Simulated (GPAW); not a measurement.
# SiRu (Pm-3m) in GPAW: energy-loss spectrum with LDA+U

Aim: the energy-loss spectrum of SiRu with LDA+U.

Everything below comes from runs of GPAW 26.7.0. Logs are shortened: lines on timing, memory, paths and dates and some standing lists are left out, and cuts for length are marked. The log counts tension as positive stress, the text compression.

## (1) Starting point

It takes space group Pm-3m (No. 221, cubic). Conventional cell: a = 2.916 Å, b = 2.916 Å, c = 2.916 Å, α = 90.00°, β = 90.00°, γ = 90.00°. Ru (site symmetry m-3m) is surrounded by 8 Si at 2.53 Å. Si (site symmetry m-3m) has 8 Ru at 2.53 Å as nearest neighbours.

The cell comes from a database or a generator and needn't be the stable form of this composition.

## (2) Energy-loss spectrum, LDA+U

run.py

```python
import numpy as np
from ase.dft.bandgap import bandgap
from ase.io import write
from ase.spacegroup import crystal
from gpaw import GPAW, PW
from gpaw.response.df import DielectricFunction

# Ru 1a
# Si 1b
atoms = crystal(['Ru', 'Si'],
                basis=[[0.0, 0.0, 0.0],
                       [0.5, 0.5, 0.5]],
                spacegroup=221, setting=1,  # Pm-3m
                cellpar=[2.91612407, 2.91612407, 2.91612407, 90.0, 90.0, 90.0],
                primitive_cell=True)

calc = GPAW(mode=PW(450),
            xc='LDA',
            kpts={'size': (7, 7, 7), 'gamma': True},
            occupations={'name': 'fermi-dirac', 'width': 0.05},
            setups={'Ru': ':d,5.0'},
            nbands=20,
            convergence={'density': 1e-06},
            maxiter=150,
            txt='gpaw.txt')
atoms.calc = calc
energy = atoms.get_potential_energy()
calc.write('gs.gpw')
write('result.traj', atoms)
print(f'Energy: {energy:.6f} eV')
print('Fermi level:', round(calc.get_fermi_level(), 4), 'eV')
print(f'Gap: {bandgap(calc)[0]:.4f} eV, direct: {bandgap(calc, direct=True)[0]:.4f} eV')

dense = calc.fixed_density(kpts={'size': (23, 23, 23), 'gamma': True},
                           nbands=48, convergence={'bands': 42, 'eigenstates': 1e-7},
                           update_fermi_level=True, txt='dense.txt')
dense.write('dense.gpw', mode='all')

df = DielectricFunction('dense.gpw', frequencies={'type': 'nonlinear', 'domega0': 0.1, 'omega2': 10},
                        eta=0.3, ecut=50, nbands=42, txt='df.txt')
for i, q_c in enumerate([[0.0, 0.0, 0.1304347826], [0.0, 0.0, 0.4782608696]]):
    eels0, eels = df.get_eels_spectrum(xc='RPA', q_c=q_c, filename=f'eels_{i}.csv')
    q = np.linalg.norm(2 * np.pi * np.array(q_c) @ atoms.cell.reciprocal())
    w = df.get_frequencies()
    print(f'|q| = {q:.4f} 1/A: loss peak at {w[eels[w < 45].argmax()]:.3f} eV (below 45 eV)')
```

Potentials or basis: the program's PAW data sets (release 1.2.1) made for this functional, pw.

The run is started by

```console
$ OMP_NUM_THREADS=1 python run.py
```

gpaw.txt:

```text
__  _  _
 | _ |_)|_||  |
 |__||  | ||/\| - 26.7.0

Input parameters:
  mode=PW(ecut=450.00000000000006),
  convergence={'density': 1e-06},
  kpts=MonkhorstPack(size=(7, 7, 7), gamma=True),
  maxiter=150,
  nbands=20,
  occupations=Occupations(name='fermi-dirac', width=0.05),
  setups={'Ru': ':d,5.0'},
  xc=XC(name='LDA')

Diagonalizing LCAO Hamiltonian
Converting LCAO to pw mode
   .------.
  /|      |
 * |      |
 | | Si   |
 | .------.
 |/      /
 Ru-----*

Atoms  # Å, Bohr magnetons
|   | symbol |        x |        y |        z |    initial magnetic moments |
|---|--------|----------|----------|----------|-----------------------------|
| 0 |     Ru | 0.000000 | 0.000000 | 0.000000 | ( 0.0000,  0.0000,  0.0000) |
| 1 |     Si | 1.458062 | 1.458062 | 1.458062 | ( 0.0000,  0.0000,  0.0000) |

Unit cell  # Å
| periodic |        x |        y |        z |  lengths |    angles |
|----------|----------|----------|----------|----------|-----------|
|      yes | 2.916124 | 0.000000 | 0.000000 | 2.916124 | 90.000000 |
|      yes | 0.000000 | 2.916124 | 0.000000 | 2.916124 | 90.000000 |
|      yes | 0.000000 | 0.000000 | 2.916124 | 2.916124 | 90.000000 |

Number of symmetries: 48
Symmetry operations  # r_c * U_cc + t_c -> r_c
|    | kind |            matrix            |
|----|------|------------------------------|
|  0 |  E   |  1, 0, 0,  0, 1, 0,  0, 0, 1 |
|  1 |  σ   |  1, 0, 0,  0, 1, 0,  0, 0,-1 |
|  2 |  σ   |  1, 0, 0,  0, 0, 1,  0, 1, 0 |
|  3 |  C4  |  1, 0, 0,  0, 0, 1,  0,-1, 0 |
|  4 |  C4  |  1, 0, 0,  0, 0,-1,  0, 1, 0 |
|  5 |  σ   |  1, 0, 0,  0, 0,-1,  0,-1, 0 |
|  6 |  σ   |  1, 0, 0,  0,-1, 0,  0, 0, 1 |
|  7 |  C2  |  1, 0, 0,  0,-1, 0,  0, 0,-1 |
|  8 |  σ   |  0, 1, 0,  1, 0, 0,  0, 0, 1 |
|  9 |  C2  |  0, 1, 0,  1, 0, 0,  0, 0,-1 |
| 10 |  C3  |  0, 1, 0,  0, 0, 1,  1, 0, 0 |
| 11 |  S6  |  0, 1, 0,  0, 0, 1, -1, 0, 0 |
| 12 |  S6  |  0, 1, 0,  0, 0,-1,  1, 0, 0 |
| 13 |  C3  |  0, 1, 0,  0, 0,-1, -1, 0, 0 |
| 14 |  C4  |  0, 1, 0, -1, 0, 0,  0, 0, 1 |
| 15 |  S4  |  0, 1, 0, -1, 0, 0,  0, 0,-1 |
| 16 |  C3  |  0, 0, 1,  1, 0, 0,  0, 1, 0 |
| 17 |  S6  |  0, 0, 1,  1, 0, 0,  0,-1, 0 |
| 18 |  σ   |  0, 0, 1,  0, 1, 0,  1, 0, 0 |
| 19 |  C4  |  0, 0, 1,  0, 1, 0, -1, 0, 0 |
| 20 |  C2  |  0, 0, 1,  0,-1, 0,  1, 0, 0 |
| 21 |  S4  |  0, 0, 1,  0,-1, 0, -1, 0, 0 |
| 22 |  S6  |  0, 0, 1, -1, 0, 0,  0, 1, 0 |
| 23 |  C3  |  0, 0, 1, -1, 0, 0,  0,-1, 0 |
| 24 |  S6  |  0, 0,-1,  1, 0, 0,  0, 1, 0 |
| 25 |  C3  |  0, 0,-1,  1, 0, 0,  0,-1, 0 |
| 26 |  C4  |  0, 0,-1,  0, 1, 0,  1, 0, 0 |
| 27 |  σ   |  0, 0,-1,  0, 1, 0, -1, 0, 0 |
| 28 |  S4  |  0, 0,-1,  0,-1, 0,  1, 0, 0 |
| 29 |  C2  |  0, 0,-1,  0,-1, 0, -1, 0, 0 |
| 30 |  C3  |  0, 0,-1, -1, 0, 0,  0, 1, 0 |
| 31 |  S6  |  0, 0,-1, -1, 0, 0,  0,-1, 0 |
| 32 |  C4  |  0,-1, 0,  1, 0, 0,  0, 0, 1 |
| 33 |  S4  |  0,-1, 0,  1, 0, 0,  0, 0,-1 |
| 34 |  S6  |  0,-1, 0,  0, 0, 1,  1, 0, 0 |
| 35 |  C3  |  0,-1, 0,  0, 0, 1, -1, 0, 0 |
| 36 |  C3  |  0,-1, 0,  0, 0,-1,  1, 0, 0 |
| 37 |  S6  |  0,-1, 0,  0, 0,-1, -1, 0, 0 |
| 38 |  σ   |  0,-1, 0, -1, 0, 0,  0, 0, 1 |
| 39 |  C2  |  0,-1, 0, -1, 0, 0,  0, 0,-1 |
| 40 |  σ   | -1, 0, 0,  0, 1, 0,  0, 0, 1 |
| 41 |  C2  | -1, 0, 0,  0, 1, 0,  0, 0,-1 |
| 42 |  C2  | -1, 0, 0,  0, 0, 1,  0, 1, 0 |
| 43 |  S4  | -1, 0, 0,  0, 0, 1,  0,-1, 0 |
| 44 |  S4  | -1, 0, 0,  0, 0,-1,  0, 1, 0 |
| 45 |  C2  | -1, 0, 0,  0, 0,-1,  0,-1, 0 |
| 46 |  C2  | -1, 0, 0,  0,-1, 0,  0, 0, 1 |
| 47 |  i   | -1, 0, 0,  0,-1, 0,  0, 0,-1 |

BZ-sampling:
  Number of BZ points: 343
  Number of IBZ points: 20

  Monkhorst-Pack size: [7, 7, 7]
  Monkhorst-Pack shift: [0, 0, 0]

K-points  # in reciprocal-cell coordinates
|     |                                coordinates |     weight |
|-----|--------------------------------------------|------------|
|   0 | (  0.00000000,   0.00000000,   0.00000000) | 0.00291545 |
|   1 | (  0.14285714,   0.00000000,   0.00000000) | 0.01749271 |
|   2 | (  0.14285714,   0.14285714,   0.00000000) | 0.03498542 |
|   3 | (  0.14285714,   0.14285714,   0.14285714) | 0.02332362 |
|   4 | (  0.28571429,   0.00000000,   0.00000000) | 0.01749271 |
|   5 | (  0.28571429,   0.14285714,   0.00000000) | 0.06997085 |
|   6 | (  0.28571429,   0.14285714,   0.14285714) | 0.06997085 |
|   7 | (  0.28571429,   0.28571429,   0.00000000) | 0.03498542 |
|   8 | (  0.28571429,   0.28571429,   0.14285714) | 0.06997085 |
|   9 | (  0.28571429,   0.28571429,   0.28571429) | 0.02332362 |
| ... |                                            |            |
|  19 | (  0.42857143,   0.42857143,   0.42857143) | 0.02332362 |

Plane wave coefficients: 543
Cutoff: 450.00000000000006 eV

Spin-components: 1 (collinear spins)
Bands:           20
Projectors:      11
Spin-degeneracy: 2
Datatype:        complex128

Parallelization:
  kpt:    1
  domain: 1
  band:   1

Density:
  Valence electrons: 20.0
  Components: 1
  Grid points: [15 15 15]
  Charge: 0.0  # |e|

Potential:
  Grid points: [15 15 15]

species:
  Ru:
    name:    Ruthenium
    Z:       44.0
    valence: 16
    core:    28
    charge:  0.0  # [|e|]
    Hubbard: {U: 5.0,  # eV
              l: 2,
              scale: True}
    compensation charges:
      type: gauss
      rc: 0.39  # [Å]
      lmax: 2
    cutoffs:
      filter: 2.16  # [Å]
      core: 1.30  # [Å]
    projectors
    | kind |    occ | energy [eV] | rcut [Å] |
    |------|--------|-------------|----------|
    |   4s |  2.000 |     -76.385 |    1.281 |
    |   5s |  1.000 |      -4.507 |    1.281 |
    |   4p |  6.000 |     -46.536 |    1.286 |
    |   5p |  0.000 |      -1.033 |    1.286 |
    |   4d |  7.000 |      -5.402 |    1.254 |
    |    d |        |      21.810 |    1.254 |

    Using partial waves for Ru as LCAO basis

  Si:
    name:    Silicon
    Z:       14.0
    valence: 4
    core:    10
    charge:  0.0  # [|e|]
    compensation charges:
      type: gauss
      rc: 0.33  # [Å]
      lmax: 2
    cutoffs:
      filter: 1.86  # [Å]
      core: 2.06  # [Å]
    projectors
    | kind |    occ | energy [eV] | rcut [Å] |
    |------|--------|-------------|----------|
    |   3s |  2.000 |     -10.878 |    1.058 |
    |   3p |  2.000 |      -4.162 |    1.058 |
    |    s |        |      16.334 |    1.058 |
    |    p |        |      23.049 |    1.058 |
    |    d |        |       0.000 |    1.058 |

    Using partial waves for Si as LCAO basis

Reference energy: -130982.128138  # eV

eigensolver:
  PPCG
  Converge bands: occupied
  niter=2

density mixing:
  MSR1-Mixer
  Pratt-step length: 0.05
  Maximum mixing coefficient: 0.75
  Old densities: 10
  SVD Regularization: 0.005
  Good broyden scale: 1.0
  Trust region scale: 1.0
  Backstep threshold: 4.0
  History deletion threshold: 6.0
  Fourier metric: weight=20.0, sigma=0.015

occupation numbers:
  Fermi-Dirac:
    width: 0.0500  # eV

poisson solver:
  ecut: 3600.0000000000005  # eV

xc functional:
  name: None

convergence criteria:
- Maximum integral of absolute [dens]ity change: 1e-06 electrons / valence electron
- Maximum [total energy] change in last 3 cyles: 0.0005 eV / valence electron
- Maximum integral of absolute [eigenst]ate change: 4e-08 eV^2 / valence electron
maximum number of iterations: 150

SCF iterations
|iter     | |      energy | eigst |  dens |
|---------|-|-------------|-------|-------|
|iter:   1| |  -13.628546 | +0.36 |       |
|iter:   2| |  -13.549055 | -2.70 | -1.21 |
|iter:   3| |  -13.449179 | -2.17 | -1.27 |
|iter:   4| |  -13.502602 | -3.30 | -1.74 |
|iter:   5| |  -13.549133 | -3.29 | -1.98 |
|iter:   6| |  -13.562978 | -4.09 | -2.56 |
|iter:   7| |  -13.563855 | -5.82 | -3.11 |
|iter:   8| |  -13.564003c| -5.68 | -3.35 |
|iter:   9| |  -13.564004c| -7.40c| -3.96 |
|iter:  10| |  -13.564004c| -8.11c| -4.33 |
|iter:  11| |  -13.564004c| -9.21c| -5.63 |
|iter:  12| |  -13.564004c|-10.09c| -6.19c|

Converged in 12 steps
Energy contributions relative to reference atoms: (reference = -130982.128138)

Energy contributions:
  Kinetic:          15.602848
  Coulomb:         -13.618339
  Zero:             -0.576520
  External:          0.000000
  Xc:              -14.969193
  Entropy:          -0.005601
  Spinorbit:         0.000000
  ----------------------------
  Free energy:     -13.566805
  Extrapolated:    -13.564004

dipole moment: (-10.083753, -10.083753, -10.083753)  # |e|*Ang

Fermi level: 12.677
Eigenvalues  # (at kpt = [0.000, 0.000, 0.000])
| band index |      eig [eV] | occ [0-2] |
|------------|---------------|-----------|
|          0 |       -58.750 |     2.000 |
|        ... |               |           |
|          2 |       -28.844 |     2.000 |
|          3 |       -28.844 |     2.000 |
|          4 |        -0.194 |     2.000 |
|          5 |         7.963 |     2.000 |
|          6 |         7.963 |     2.000 |
|          7 |        10.867 |     2.000 |
[... 8 lines left out ...]
|         16 |        32.044 |     0.000 |
|         17 |        32.044 |     0.000 |
|        ... |               |           |
|         19 |        32.502 |     0.000 |

No gap
No difference between direct/indirect transitions
# Writing to gs.gpw (mode='')
```

Run time: 5.6 min. Hardware: 1 thread of Intel Xeon Platinum 8259CL at 2.50GHz (Skylake/Cascade Lake), shared host; peak memory 0.47 GiB.

Results:

- Free energy: -13.5668 eV
- Band gap on the k mesh: none (metal or under the smearing width)

Caveat: the highest transitions drop out of the frequency grid; response on these states lacks terms of the Hamiltonian; the Lanczos chain is short for so many electrons, so humps in the spectrum may be artefacts; U without spin polarisation on a metal has little footing; the U is typed as a test and isn't derived for this compound.
